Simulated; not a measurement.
## CaSi$_{2}$: frozen-core PAW against all-electron methods

```xyz
3
Lattice="3.8500 0.0193 0.0193 -1.9083 3.3246 0.0070 0.0260 0.0260 5.2000" Properties=species:S:1:pos:R:3 pbc="T T T"
Ca    0.0000    0.0000    0.0000
Si    0.0215    2.2332    2.0911
Si    1.9462    1.1366    3.1352
```

Atoms are numbered in the order listed.

The conventional cell has a = 3.833 Å, b = 3.850 Å, c = 5.200 Å, α = 90.57°, β = 90.21°, γ = 119.57°. Ca (atom 1) has 6 Si at 3.03 to 3.06 Å as nearest neighbours. Si (atom 2) has 3 Si at 2.45 to 2.46 Å as nearest neighbours.

The geometry is COD entry 1536814, unchecked; take it as a test cell. The listed cell was then made from it by scaling, straining or moving an atom.

Levels of theory: DFT, LDA, PAW with the program's default frozen-core files, scalar-relativistic; DFT, LDA, all-electron PAW with datasets made for the crystal, scalar-relativistic; DFT, LDA, all-electron LAPW, scalar-relativistic.

For PAW: a Γ-centred 11×11×7 k mesh, Fermi–Dirac smearing of 0.08 eV, cutoff 420 eV, no spin polarisation; the PAW files were made with PBE, and the program remakes their frozen cores for this functional. The crystal-made all-electron datasets (AE datasets) take a cutoff of 220 eV at this cell. LAPW targets a basis error of 0.5 meV/atom. The runs share mesh, smearing and spin set-up. Plane-wave (PAW) pressures include the program's estimate of the Pulay term.

Stress and pressure are positive in compression.

The change that made this cell: equal xy, yz and zx engineering shear strains of +1 %.

```json
{"quantity": "pressure (GPa)", "PAW": "-4.72", "AE datasets": "-4.74", "LAPW": "-4.74"}
{"quantity": "stress xx (GPa)", "PAW": "-3.24", "AE datasets": "-3.25", "LAPW": "-3.25"}
{"quantity": "stress yy (GPa)", "PAW": "-3.57", "AE datasets": "-3.59", "LAPW": "-3.58"}
{"quantity": "stress zz (GPa)", "PAW": "-7.34", "AE datasets": "-7.38", "LAPW": "-7.37"}
{"quantity": "stress yz (GPa)", "PAW": "-0.40", "AE datasets": "-0.40", "LAPW": "-0.40"}
{"quantity": "stress xz (GPa)", "PAW": "-0.23", "AE datasets": "-0.23", "LAPW": "-0.23"}
{"quantity": "stress xy (GPa)", "PAW": "-0.27", "AE datasets": "-0.27", "LAPW": "-0.27"}
{"quantity": "force on Si2, z (eV/Å)", "PAW": "0.831", "AE datasets": "0.833", "LAPW": "0.833"}
```

Timing: 3 timed runs behind this (inputs of 3 atoms) took 25 s to 2.3 min of wall time each, on one thread of Arm Neoverse V1. Launch command: `dft run input.yaml --threads 1 --pin off --max-ram 4096MiB --backend cpu --events-out ev --progress --plain --runs-dir out`. The hosts were shared with other jobs. The program was a development build.
